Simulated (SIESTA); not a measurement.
## MnPt3 under changes of volume

One of the cells (14.830 Å³/atom); the others are scaled copies at fixed shape and fractional positions:

```
Pt Mn
1.0
     3.90000    0.00000    0.00000
     0.00000    3.90000    0.00000
     0.00000    0.00000    3.90000
Pt Mn
3 1
Cartesian
  1.9500 1.9500 0.0000
  1.9500 0.0000 1.9500
  0.0000 1.9500 1.9500
  0.0000 0.0000 0.0000
```

- Program: SIESTA 5.4.2
- Functional: LDA
- Potentials or basis: PseudoDojo 0.4 standard (LDA files)
- Basis: DZP (energy shift 0.003 Ry; two zetas on semicore shells)
- Grid cutoff: 800 Ry
- Energy shift: 0.003 Ry
- k mesh: 5 × 5 × 5
- Occupations: fermi-dirac, width 0.05 eV
- Spin: collinear spin, ferromagnetic start
- Starting moments: [0.0, 0.0, 0.0, 4.0] μB

```tsv
volume (Å³/atom)	energy over the lowest point (meV/atom)	pressure (GPa)	moment (μB per cell)
13.940	?	?	?
14.237	0.00	0.8	4.02
14.533	3.86	-4.6	4.07
14.830	17.05	-9.4	4.14
15.126	38.28	-13.3	4.22
15.423	66.28	-16.8	4.30
15.720	100.29	-19.8	4.37
```

**Question.** What does the run at 13.940 Å³/atom give?

**Answer.** Energy over the lowest point 7.02 meV/atom; pressure 7.0 GPa; moment 3.99 μB per cell.

Worked out: A Birch-Murnaghan fit of order 3 (a polynomial in V^(-2/3)) to the other rows has its minimum at 14.27 Å³/atom with B0 = V·E''(V) = 276 GPa and B' = 6.2. It gives 6.97 meV/atom at 13.940 Å³/atom, against the run's 7.02, and -dE/dV = 7.0 GPa, against 7.0. A parabola through the other rows of the moment, of slope 0.184 μB per Å³/atom there, extrapolates to 3.96 μB, against the run's 3.99.

Energies are extrapolated to zero smearing.

Caveats: short orbitals over semicore shells can move pressures by several GPa; the basis of atomic orbitals isn't converged, which shifts pressures, moduli and gaps.

Cost: 7 timed runs behind this (LDA single point; inputs of 4 atoms) took 2.2 to 2.9 min of wall time each (median 2.5 min), on one thread of Arm Neoverse V2. Launch command of the longest: `siesta MnPt3.fdf > MnPt3.out 2>&1`. The hosts were shared, so the times are rough.
